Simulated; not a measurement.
**TiRh: the effect of functional**

Crystal: TiRh.

```xyz
2
Lattice="2.9679 0.0000 0.0000 0.0000 2.9679 0.0000 0.0000 0.0000 3.3275" Properties=species:S:1:pos:R:3 pbc="T T T"
Rh    0.0000    0.0000    0.0000
Ti    1.4840    1.4840    1.6638
```

The cell isn't the ideal one: volume scaled by 0.98.

Alike in all runs:

| Item | Value |
| --- | --- |
| Program | unnamed code |
| Task | single point |
| Potentials or basis | all-electron LAPW, scalar-relativistic |
| Basis error allowed | 0.001 eV/atom |
| k mesh | 9 × 9 × 8 |
| Occupations | fermi-dirac, width 0.05 eV |
| Spin | no spin polarisation |

Problem. One run gave: pressure -8.3 GPa. Which functional did it use?
A. LDA
B. PBEsol
C. r2SCAN

Solution. A.

| functional | cutoff | pressure (GPa) |
| --- | --- | --- |
| LDA | 267 eV (chosen from the basis error) | -8.3 |
| PBEsol | 267 eV (chosen from the basis error) | -2.9 |
| r2SCAN | 268 eV (chosen from the basis error) | 1.0 |

Wall-clock times with 2 atoms in the input: LDA single point, 18 s; PBEsol single point, 22 s; r2SCAN single point, 24 s. They ran on one thread of Intel Xeon at 2.7 GHz. The times give a sense of scale, and aren't a controlled comparison. The hosts were shared with other jobs. The program was a development build.
